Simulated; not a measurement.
Gradients around a point defect in CdSe with arsenic replacing Se

Defect: arsenic replacing Se, cell charge -1, 32 atoms; a supercell of CdSe (wurtzite type, P6_3mc) built from an entry of the Crystallography Open Database (COD), with the ions relaxed around the defect (PBE).

Space group P3m1 (No. 156); a = 8.6000, c = 14.0400 Å, γ = 120.00°.

| site | Wyckoff | site symmetry | x | y | z |
| --- | --- | --- | --- | --- | --- |
| Cd1 | 1a | 3m. | 0.0000 | 0.0000 | 0.0100 |
| Cd2 | 1a | 3m. | 0.0000 | 0.0000 | 0.4993 |
| Cd3 | 3d | .m. | 0.0051 | 0.5025 | 0.0048 |
| Cd4 | 3d | .m. | 0.9971 | 0.4986 | 0.5016 |
| Cd9 | 3d | .m. | 0.1602 | 0.8398 | 0.2508 |
| Cd10 | 3d | .m. | 0.1670 | 0.8330 | 0.7513 |
| Cd15 | 1c | 3m. | 0.6667 | 0.3333 | 0.2440 |
| Cd16 | 1c | 3m. | 0.6667 | 0.3333 | 0.7583 |
| As | 1a | 3m. | 0.0000 | 0.0000 | 0.1909 |
| Se18 | 1a | 3m. | 0.0000 | 0.0000 | 0.6884 |
| Se19 | 3d | .m. | 0.0051 | 0.5026 | 0.1919 |
| Se20 | 3d | .m. | 0.9969 | 0.4984 | 0.6899 |
| Se25 | 3d | .m. | 0.1679 | 0.8321 | 0.4415 |
| Se26 | 3d | .m. | 0.1661 | 0.8339 | 0.9378 |
| Se31 | 1c | 3m. | 0.6667 | 0.3333 | 0.4353 |
| Se32 | 1c | 3m. | 0.6667 | 0.3333 | 0.9449 |

One atom of each set is listed.

The numbers come from a DFT calculation (PBE, plane waves and PAW, scalar-relativistic, 420 eV cutoff, Γ-centred 3×3×2 k-points, Fermi–Dirac smearing 0.01 eV, cell charge -1).

V_zz is the principal component of the electric field gradient with the largest magnitude, η = (V_xx − V_yy)/V_zz and C_Q = eQV_zz/h.

Moments used: Q(75As) = 311.0 mb. A dash for C_Q marks nuclei without such a moment.

The last gradient column comes from a run on the pure host: its own cell of 4 atoms at the same lattice, PBE, 9×9×5 k-points, ions relaxed with PBE. Small differences can come from the two k-meshes.

Task: List the sites by distance from the defect with their parameters.

Result: The run is not spin-polarised.

```csv
site,atoms alike,distance (Å),to the next image (Å),V_zz (10²¹ V/m²),η,C_Q (MHz),V_zz (η) in the pure host
As,1,0.00,8.60,2.25,0.00,16.9,Se 0.29 (0.00)
Cd9,3,2.53,6.69,-8.63,0.21,–,0.079 (0.00)
Cd1,1,2.54,8.97,-8.63,0.00,–,0.079 (0.00)
Se19,3,4.30,4.30,-3.94,0.60,–,0.29 (0.00)
Se25,3,4.32,7.44,-3.15,0.25,–,0.29 (0.00)
Cd2,1,4.33,9.63,1.86,0.00,–,0.079 (0.00)
Se26,3,4.33,7.47,-2.80,0.86,–,0.29 (0.00)
Cd15,1,5.02,5.02,4.14,0.00,–,0.079 (0.00)
Cd3,3,5.03,5.03,-1.65,0.90,–,0.079 (0.00)
Se31,1,6.04,6.04,-0.91,0.00,–,0.29 (0.00)
Se32,1,6.05,6.05,1.83,0.00,–,0.29 (0.00)
Cd4,3,6.13,6.13,1.01,0.07,–,0.079 (0.00)
Cd16,1,7.85,7.85,-1.83,0.00,–,0.079 (0.00)
Se20,3,8.22,8.22,-0.38,0.94,–,0.29 (0.00)
```

The nearest sites are listed, then the nearest (where missing) and the farthest of each element: 14 of 16 sites, with |V_zz| up to 1.08 on the others.

Against the pure host, among the host's own atoms, the gradient tensor moves most on Cd1 at 2.54 Å, by 8.71 along its most changed direction (V_zz from 0.079 to -8.63); on Se20, the farthest listed (8.22 Å), it moves by 0.57. On Cd9, Se19 and Se26 the largest value lies along another axis than in the host, so the two V_zz can't be compared directly. On Cd1, Se25, Se31 and Cd16 the defect's part outweighs the host's, and V_zz turns sign along the same axis.

The impurity has 4 Cd at 2.53–2.54 Å.

The defect repeats with the cell of 32 atoms, so it feels its images. Se19, Cd15, Cd3, Se31, Se32, Cd4 and Cd16 and others lie about as near to a second image as to the first, so V_zz and η there (zeros too) aren't those beside a lone defect. The relaxation keeps the site symmetry 3m of the start, so the impurity can move only along its axis; a start off the site could end lower. The gap on the mesh is only 0.15 eV, so the electronic state itself may be unsound. A uniform background compensates the cell's charge. Without spin–orbit coupling (the program notes it for Cd) the gradients can shift by some per cent, and by up to a factor of two as the program warns. With a gap of 0.2 eV on this mesh, small gradients can still move by 0.1 × 10²¹ V/m² or more as the k-mesh gets denser. Where η is near 1 the sign of V_zz means little.

Run times: of two timed runs behind this (inputs of 4 to 32 atoms), the shorter took 80 s of wall time and the longer 6.6 min, on 1 to 4 threads of Arm Neoverse N1 or Arm Neoverse V1. Launch command of the longer: `dft run input.yaml --threads 4 --pin off --max-ram 8192MiB --backend cpu --events-out ev --progress --plain --runs-dir out`. The machines were shared, and the program was a development build.
